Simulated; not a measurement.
BaTe: the effect of functional

BaTe:

```xyz
2
Lattice="0.0000 3.4100 3.4100 3.4100 0.0000 3.4100 3.4100 3.4100 0.0000" Properties=species:S:1:pos:R:3 pbc="T T T"
Ba    0.0000    0.0000    0.0000
Te    3.4100    3.4100    3.4100
```

Alike in all runs:

```yaml
Program: an electronic-structure code
Task: band structure
Potentials_or_basis: all-electron LAPW, scalar-relativistic
Cutoff: 136 eV (chosen from the basis error)
Basis_error_allowed: 0.001 eV/atom
k_mesh: 7 × 7 × 7
Occupations: fermi-dirac, width 0.05 eV
Spin: no spin polarisation
```

Question: One run gave: gap on the mesh 1.39 eV; pressure 1.9 GPa. Which functional did it use?
A. r2SCAN
B. LDA
C. PBEsol

Answer: C.

| functional | gap on the mesh (eV) | pressure (GPa) |
| --- | --- | --- |
| LDA | 1.36 | 0.8 |
| PBEsol | 1.39 | 1.9 |
| r2SCAN | 1.83 | 4.1 |

Caveats: spin-orbit coupling is left out, which moves the levels of the heavy elements.

A k mesh can miss the band edges.

Wall time of the runs with 2 atoms in the input: PBEsol band structure, 13 s; LDA band structure, 19 s; r2SCAN band structure, 22 s. They ran on one thread of AMD EPYC 7R43 (Zen 3). Each time covers all that its run computed. The hosts were shared with other jobs. The program was a development build.
